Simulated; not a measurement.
**Stationary points along a deformation path in InP**

All numbers below come from an electronic-structure code, DFT LDA, scalar-relativistic, plane waves, PAW. The runs took a 420 eV cutoff, a Γ-centred 12×12×6 mesh and Gaussian smearing (0.05 eV). No spin polarisation. Energies are free energies at this smearing, counted from the undisturbed cell; pressure is positive in compression.

Zero of the scan (as given, not relaxed at this level; it stands at -2.6 GPa; this wurtzite form isn't the usual structure):

```
In P
1.0
     4.16811    0.00000    0.00000
    -2.08406    3.60969    0.00000
     0.00000    0.00000    6.83999
In P
2 2
Direct
  0.66667 0.33333 0.50020
  0.33333 0.66667 0.00020
  0.66667 0.33333 0.87480
  0.33333 0.66667 0.37480
```

At fixed volume and fractional coordinates, lengths along (0.000, 0.000, 1.000) are scaled against those across it; ρ is that ratio over its starting value. V = 25.728 Å³/atom. Δσ is the stress along the axis less the mean stress across it (compression positive).

```csv
ρ,ΔE (meV/atom),Δσ (GPa),space group
0.800,440.7,40.49,P6_3mc
0.850,221.3,27.35,P6_3mc
0.920,54.2,12.57,P6_3mc
0.960,12.6,5.81,P6_3mc
1.000,0.0,0.08,P6_3mc
1.050,15.6,-5.89,P6_3mc
1.100,57.3,-10.75,P6_3mc
1.200,192.9,-17.99,P6_3mc
1.300,367.9,-22.29,P6_3mc
```

How does the stress give the slope of the energy, and where is the energy stationary?

Along the path d ln(length) is 2/3 d ln ρ on the axis and −1/3 d ln ρ across it, so dE/d ln ρ = −(2/3) V Δσ: the energy falls with ρ where Δσ is positive. Δσ vanishes or changes sign between ρ = 1.000 and 1.050, a minimum (near 1.00 by linear interpolation). Pairs of stationary points between two samples would go unseen, and could change a minimum read from distant neighbours into a maximum.

Integrate that slope from ρ = 1 to 0.850 by the trapezoid rule.

With V/N in Å³ and 1 eV/Å³ = 160.2 GPa the slopes at ρ = 1.000, 0.960, 0.920, 0.850 are -8, -622, -1346, -2928 meV/atom per unit of ln ρ. The steps add 12.9 + 41.9 + 169.1 = 223.8 meV/atom, against 221.3 from the energies; the trapezoid rule misses the curvature of the slope within each step.

Forces appear on the atoms along this scan, and letting them relax would lower the energy and soften the response. The gap closes along the scan, which can put kinks into the curve.

Cost: 9 runs of about 4.5 core-minutes in all, on Intel Xeon Processor @ 2.50GHz (Skylake/Cascade Lake) (shared hosts).